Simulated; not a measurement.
A crystal relaxed with r2SCAN has space group P2/c (No. 13) and a = 4.858 Å, b = 5.797 Å, c = 5.153 Å, β = 91.0°.

| atom | site | x | y | z |
| --- | --- | --- | --- | --- |
| Nb | 2e | 0.0000 | 0.8218 | 0.7500 |
| In | 2f | 0.5000 | 0.3188 | 0.7500 |
| Xx | 4g | 0.2597 | 0.3812 | 0.4015 |
| Xx | 4g | 0.2149 | 0.8973 | 0.4385 |

r2SCAN gives an indirect gap of 3.77 eV, from k = (0.318, 0, -0.255) to k = (0.161, 0, 0.479); the least direct gap is 3.88 eV at Z. HSE06 gives an indirect gap of 4.81 eV, from k = (0.318, 0, -0.255) to k = (0.161, 0, 0.479); the least direct gap is 4.94 eV at Z. The PBE0 gap is indirect, 5.57 eV (k = (0.318, 0, -0.255) to k = (0.161, 0, 0.479)), below the direct gap of 5.69 eV at Z. Meshes: r2SCAN 6×4×6, HSE06 4×4×4, PBE0 4×4×4. r2SCAN's ε∞ is 4.8, 4.6 and 5.1 along x, y and z.

Question: Which element is Xx?
A. Te
B. Se
C. S
D. O

Answer: D. Xx is O: NbInO4 (P2/c) from a database structure. Around Nb lie 6 O at 1.88–2.16 Å; around In lie 6 O at 2.12–2.24 Å; around O lie 1 Nb at 1.88 Å and 2 In at 2.16–2.24 Å; around O lie 2 Nb at 1.98–2.16 Å and 1 In at 2.12 Å.

No spin polarisation and no zero-point or thermal motion.

No spin-orbit coupling is included; it can move band edges with weight on the heavy atoms by tenths of an eV.

Where an edge lies off the special points, it is a point of the mesh or the k point where a search put PBE's edge or least direct gap, reused for the other functionals, whose own edges may lie a little apart.

Coordinates of k points refer to the reciprocal vectors of the primitive cell of the runs.

The meshes of the hybrids are coarse, so their gaps aren't converged to the digits shown.

For a response run the program warns that the ground state's bands aren't all converged, so ε∞ carries an extra error.

Time and hardware: 7 timed runs behind this (inputs of 12 atoms) took 3.4 s to 1.7 min of wall time each (median 16 s), on one NVIDIA H100 GPU, with 2 threads of AMD EPYC 7R13 (Zen 3). Among them: r2SCAN single point, 3.4 s; PBE relaxation, 7.5 s; PBE band structure, 13 s; r2SCAN relaxation, 16 s; HSE06 single point, 83 s; PBE0 single point, 1.7 min. The times give a sense of scale, and aren't a controlled comparison. The hosts were shared, so the times are rough. The program was a development build.
